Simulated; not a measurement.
Crystal: CoPd.

```
CELL_PARAMETERS angstrom
1.34593 0.77707 4.29392
-1.34593 0.77707 4.29392
0.00000 -1.55415 4.29392
ATOMIC_POSITIONS crystal
Pd 0.50000 0.50000 0.50000
Co 0.00000 0.00000 0.00000
```

The cell comes from a database or a generator and needn't be the stable form of this composition.

- Program: an electronic-structure code
- Task: relaxation of cell and atoms
- Functional: PBEsol
- Potentials or basis: built-in PAW
- Cutoff: 420 eV (not typed: the program's choice for these potentials)
- k mesh: 8 × 8 × 8
- Occupations: fermi-dirac, width 0.05 eV
- Spin: collinear spin, ferromagnetic start
- Starting moments: [0.0, 2.0] μB

At the start: volume 13.47 Å³/atom.

Problem. Where does the relaxation end?

Solution. It ends after 5 steps and the volume is 12.78 Å³/atom (-5.1 %); space group R-3m (No. 166, to 0.05 Å); moment 2.26 μB per cell.

The path:
| step | energy change (eV) | largest force (eV/Å) | volume (Å³) |
| --- | --- | --- | --- |
| 1 | 0.0000 | 0.0000 | 26.95 |
| 2 | -0.0447 | 0.0000 | 25.33 |
| 3 | -0.0461 | 0.0000 | 25.59 |
| 4 | -0.0462 | 0.0000 | 25.56 |
| 5 | -0.0453 | 0.0000 | 25.56 |

Final structure:
```yaml
crystal:
  lattice:
    - [1.32273, 0.76368, 4.21744]
    - [-1.32273, 0.76368, 4.21744]
    - [0.00000, -1.52735, 4.21744]
  atoms:
    - { symbol: Pd, position: [0.50000, 0.50000, 0.50000] }
    - { symbol: Co, position: [0.00000, 0.00000, 0.00000] }
```

Caveat: the plane-wave basis is chosen anew once the cell has moved, so the energies of steps on either side of that aren't comparable; the PAW data sets come from PBE, with cores solved anew for the run's functional, which leaves a small shift of forces and pressure.

Run time: the PBEsol cell relaxation behind this (2 atoms in its input) took 13 s of wall time on 2 threads of Intel Xeon Platinum 8488C (Sapphire Rapids), with a peak memory of 0.42 GiB. Launch command: `dft run input.yaml --threads 2 --pin off --max-ram 5632MiB --backend cpu --events-out ev --progress --plain --runs-dir out`. The host was shared with other jobs. The program was a development build.
